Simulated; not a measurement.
CoPW (Pnma): electronic heat capacity and spin susceptibility from the density of states

Method: DFT PBE, scalar-relativistic, plane waves, PAW.

Settings: cutoff 420 eV, Γ-centred mesh 6×10×6 on the computed 12-atom cell, Gaussian smearing of 0.10 eV; no spin polarisation.

Relaxed cell: Pnma, a = 5.785 Å, b = 3.757 Å, c = 6.743 Å, α = 90.00°, β = 90.00°, γ = 90.00°, 12 atoms in the primitive cell. Whether it is the stable form of this composition wasn't checked.

The density of states at the Fermi level is 4.622 states/eV in the cell of 12 atoms (4 formula units; both spins, tetrahedra on a 9×15×9 mesh).

**Question.** What Sommerfeld coefficient and Pauli susceptibility does this give?

**Answer.** Per formula unit N(E_F) = 1.155 states/eV. γ = (π²/3) k_B² N(E_F) N_A = 2.357 mJ/(mol K²) per state/eV, so γ = 2.7 mJ/(mol K²), a mole of formula units. χ_P = μ_B² N(E_F) N_A = 3.23×10⁻⁵ emu/mol per state/eV gives 3.7×10⁻⁵ emu/mol. This is the bare band result: a measured γ of the same phase is as a rule larger by a factor 1 + λ from phonons and spin fluctuations, the spin part of χ is larger by the Stoner factor, and a measured χ also holds orbital and core terms. N(E_F) at one energy is sensitive to the mesh where the density of states has sharp peaks.

Spin-orbit coupling is left out, which matters for the bands of heavy elements.

A ferromagnetic start lost its moments in a first run, so spin was left out; other magnetic orders weren't tried.

Cost: 1 run of about 5.5 core-minutes, on Arm Neoverse V2 (shared hosts).